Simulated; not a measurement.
A relaxed cell of SiP2 is given with its symmetry left out. It was relaxed at this level from a cell as deposited in COD.

Method: DFT PBE, scalar-relativistic, plane waves, PAW. Cutoff 420 eV, Γ-centred mesh, Gaussian smearing, no spin polarisation.

```
CELL_PARAMETERS angstrom
5.74319 0.00000 0.00000
0.00000 5.74319 0.00000
0.00000 0.00000 5.74319
ATOMIC_POSITIONS crystal
Si 0.00000 0.00000 0.00000
Si 0.50000 0.00000 0.50000
Si 0.50000 0.50000 0.00000
Si 0.00000 0.50000 0.50000
P 0.39087 0.39087 0.39087
P 0.10913 0.60913 0.89087
P 0.89087 0.10913 0.60913
P 0.60913 0.89087 0.10913
P 0.60913 0.60913 0.60913
P 0.89087 0.39087 0.10913
P 0.10913 0.89087 0.39087
P 0.39087 0.10913 0.89087
```

Formation energies are uncorrected and refer to the elements' standard structures at the same level. The references include black phosphorus.

Problem. Find its symmetry and describe it.

Solution. Pa-3 (No. 205), the pyrite type. Conventional cell: a = 5.743 Å. Si has 6 P at 2.41 Å; around P lie 1 P at 2.17 Å and 3 Si at 2.41 Å.

Problem. What is its formation energy per atom?

Solution. −0.14 eV/atom. Whether it is stable depends on the other phases of the system, which aren't compared here.

Problem. Is it a metal?

Solution. Yes, bands cross the Fermi level on the 8×8×8 mesh.

The last run used an 8×8×8 mesh for its 12-atom cell and Gaussian smearing of 0.10 eV. The reference form of P is held partly by dispersion forces, which this level lacks. A later test with randomly moved atoms came back to the same energy, though modes that don't fit the test's cell weren't probed.

Wall times with 12 atoms in the input, where recorded: PBE single point, 3.3 s; PBE cell relaxation (2 runs), 16 to 39 s each. They ran on one thread of Intel Xeon 6975P-C (Granite Rapids). Launch command: `dft run input.yaml --threads 1 --pin off --max-ram 2560MiB --backend cpu --events-out ev --progress --plain --runs-dir out`. This isn't a like-for-like benchmark. The hosts were shared, so the times are rough. The program was a development build.
